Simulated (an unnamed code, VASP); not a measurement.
# LiBr: VASP beside the unnamed code

```xyz
4
Lattice="4.1399 0.0000 0.0000 -2.0699 3.5852 0.0000 0.0000 0.0000 6.6933" Properties=species:S:1:pos:R:3 pbc="T T T"
Li    2.0699    1.1951    5.8692
Li    0.0000    2.3902    2.5225
Br    2.0699    1.1951    3.3341
Br    0.0000    2.3902    6.6807
```

Alike in both runs: task single point; functional PBE; dispersion D3(BJ); k mesh 6 × 6 × 4; occupations gaussian, width 0.1 eV; no spin polarisation.

|  | VASP | unnamed code |
| --- | --- | --- |
| version | VASP 6.6.1 | unnamed code |
| potentials or method | VASP PAW PBE potentials, release 64 (Li_sv, Br) | scalar-relativistic, plane waves, PAW |
| plane-wave cutoff (eV) | 520 | 420 |
| valence electrons in the cell | 20 | 20 |

|  | VASP | unnamed code | unnamed code less VASP |
| --- | --- | --- | --- |
| gap on the k mesh at the Fermi level (eV) | 5.01 | 5.01 | -0.005 |
| least direct gap on the mesh (eV) | 5.01 | 5.01 | -0.005 |

The functional is the same, so the differences come from potentials, cutoffs and numerics. The unnamed code warned: «structure_snapped_to_symmetry».

 A k mesh can miss the band edges.

Time and hardware:

|  | VASP | unnamed code |
| --- | --- | --- |
| wall time | not given | 2.8 s |
| run on | 1 core | 1 thread |
| processor | AMD EPYC 7571 | Arm Neoverse V2 |
| launch command | `mpirun -np 1 vasp_std > vasp.out` | `dft run input.yaml --threads 1 --pin off --max-ram 2048MiB --backend cpu --events-out ev --progress --plain --runs-dir out` |

Each run was timed once on a shared host, so it is rough. A run may also have computed things that aren't shown. The unnamed code was a development build. These times show the scale of the cost.
